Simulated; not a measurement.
Cell and atoms are relaxed with the symmetry kept. Start:

```cif
data_structure
_symmetry_space_group_name_H-M 'Pnnm'
_symmetry_Int_Tables_number 58
_cell_length_a 4.7885
_cell_length_b 5.7782
_cell_length_c 3.5821
_cell_angle_alpha 90.000
_cell_angle_beta 90.000
_cell_angle_gamma 90.000
_cell_volume 99.11
loop_
_atom_site_label
_atom_site_type_symbol
_atom_site_symmetry_multiplicity
_atom_site_Wyckoff_symbol
_atom_site_fract_x
_atom_site_fract_y
_atom_site_fract_z
_atom_site_occupancy
Fe1 Fe 2 a 0.00000 0.00000 0.00000 1
Se1 Se 4 g 0.21480 0.36920 0.00000 1
```

Level of theory: DFT PBE, scalar-relativistic, plane waves, PAW.

Settings: cutoff 420 eV, Γ-centred mesh 8×6×10 on the computed 6-atom cell, Gaussian smearing of 0.02 eV; no spin polarisation.

What does it relax to?

The volume increases by 0.13 Å³/atom to 16.64 Å³/atom, and the energy falls by 1.6 meV/atom. Final structure:
```
CELL_PARAMETERS angstrom
4.80270 0.00000 0.00000
0.00000 5.77724 0.00000
0.00000 0.00000 3.59933
ATOMIC_POSITIONS crystal
Fe 0.00000 0.00000 0.00000
Fe 0.50000 0.50000 0.50000
Se 0.21827 0.36741 0.00000
Se 0.78173 0.63259 0.00000
Se 0.71827 0.13259 0.50000
Se 0.28173 0.86741 0.50000
```

Course of the relaxation (steps run on the plane waves of an earlier cell, and the basis is chosen afresh near the end, so energy and pressure can step there; trial steps that raised the energy were taken back; energies are free energies):

| step | E − E_final (meV/atom) | largest force component (eV/Å) | P (GPa) | V (Å³/atom) |
| --- | --- | --- | --- | --- |
| 1 | 1.6 | 0.160 | 0.85 | 16.52 |
| 2 | 0.3 | 0.073 | 0.02 | 16.65 |
| 3 | 0.0 | 0.003 | -0.11 | 16.66 |
| 4 | 0.0 | 0.005 | -0.04 | 16.65 |
| 5 | 0.0 | 0.001 | 0.01 | 16.64 |
| 6 | 0.0 | 0.001 | 0.01 | 16.64 |

Cost: 1 run of about 8.6 core-minutes, on Intel Xeon Processor @ 2.50GHz (Skylake/Cascade Lake) (shared hosts).